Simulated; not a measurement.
An input for the program (NdSb):

The input input.yaml:

```yaml
crystal:
  lattice:
    - [0.0, 3.1043083785, 3.1043083785]
    - [3.1043083785, 0.0, 3.1043083785]
    - [3.1043083785, 3.1043083785, 0.0]
  atoms:
    - { symbol: Nd, position: [0.0, 0.0, 0.0], spin: 3.0 }
    - { symbol: Sb, position: [0.5, 0.5, 0.5] }
hamiltonian:
  xc: pbe
  pseudopotentials: { kind: nc }
magnetization:
  spin_polarized: true
kpoints:
  mp_grid: { grid: [7, 7, 7] }
scf:
  occupations: { method: fermi_dirac, width: 0.05 }
output:
  forces: true
  stress: true
  eigenvalues: true
```

Potentials or basis: NC.

Run with:

```sh
$ dft run input.yaml --threads 2 --pin off --max-ram 5120MiB --backend cpu --events-out ev --progress --plain --runs-dir out
```

Task: How does this run end?

Result: The run stopped without a result. It printed:

Output:

```text
Error: no pseudopotential record for Nd at <dir> Nothing was run.
  By this build's list the table `kind: nc`, `accuracy: standard` of `hamiltonian.pseudopotentials` has no Nd in this build's library.
Fix: take Nd from another table that serves this run, or name a record of your own for Nd alone.
  `kind`, and `accuracy` or `source` (`level` with this project's own files alone, `core` of norm-conserving files with no table named), under `hamiltonian.pseudopotentials` apply to every element of the deck. For PBE this build's library has files of Nd, which may not all serve this run, under
    kind: nc       accuracy: lanthanide_3plus (`lanthanide_3plus` for 3+ ions alone)
    kind: paw      source: dft or jth, or accuracy: standard or stringent (the limits of `source: dft`: that key's Limitations)
  To change Nd alone, name a record of the deck's `kind` under `hamiltonian.pseudopotentials.paw`, as `Nd: <path>` (`python -m dft.pseudopotential add <file.upf> <file.paw>` makes one from a UPF file).
  `python` is the interpreter of the environment that holds the engine's wheel, or a checkout's `.venv/bin/python`.
```

The PBE single point behind this (2 atoms in its input) lasted 0.03 s of wall time on 2 threads of Arm Neoverse V2, with a peak memory of 0.065 GiB. The host was shared with other jobs. The program was a development build.
